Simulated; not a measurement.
Computed with an electronic-structure code, not measured. Plane-wave DFT: an element X is put into a periodic supercell of the crystal below and the atoms relax. X is one of the candidates, and is told by the neutral defect's formation energy over the elements (uncorrected), its moments where the run had spin, and its relaxed neighbours, eight at most.

```
cell
1.0
     0.0000    2.7526    2.7526
     2.7526    0.0000    2.7526
     2.7526    2.7526    0.0000
Ga P
1 1
Direct
  0.0000 0.0000 0.0000
  0.2500 0.2500 0.2500
```

- host atoms in supercell: 32
- functional: PBE
- wave cutoff: 420 eV
- k mesh: 2, 2, 2
- k shift: 0.5, 0.5, 0.5 mesh steps
- gaussian smearing: 0.02 eV
- start displacement: 0 angstrom
- electrons started on: no chosen atoms
- candidate elements: Na, Mg, Al, Cl, Sr, Ba
- found formation energy: -0.388 eV
- found largest move from host sites: 0 angstrom

```json
{"supercell vector": "A", "supercell times a (host cell vectors)": "3", "supercell times b (host cell vectors)": "-1", "supercell times c (host cell vectors)": "-1"}
{"supercell vector": "B", "supercell times a (host cell vectors)": "-1", "supercell times b (host cell vectors)": "3", "supercell times c (host cell vectors)": "-1"}
{"supercell vector": "C", "supercell times a (host cell vectors)": "-1", "supercell times b (host cell vectors)": "-1", "supercell times c (host cell vectors)": "3"}
```

```tsv
change element	change kind	change place a (host cell vectors)	change place b (host cell vectors)	change place c (host cell vectors)
X	on Ga	1	1	-1
```

```json
{"found neighbour element": "P", "found neighbour distance (angstrom)": "2.384"}
{"found neighbour element": "P", "found neighbour distance (angstrom)": "2.384"}
{"found neighbour element": "P", "found neighbour distance (angstrom)": "2.384"}
{"found neighbour element": "P", "found neighbour distance (angstrom)": "2.384"}
```

Question: Which element is X?

Answer: Al.

Caveats: the atoms kept the symmetry of the start, so a distorted state could lie lower; the supercell is small.

Timing: 4 timed runs behind this (inputs of 2 to 32 atoms) needed 0.79 to 8.9 s of wall time each, on 8 threads of Arm Neoverse V2. Among them: PBE cell relaxation (2 atoms), 1.2 s; PBE single point (32 atoms), 3.7 s; PBE relaxation (32 atoms), 8.9 s. Launch command: `dft run input.yaml --threads 8 --pin off --max-ram 16384MiB --backend cpu --events-out ev --progress --plain --runs-dir out`. The times give a sense of scale, and aren't a controlled comparison. The machines were shared with other jobs. The program was a development build.
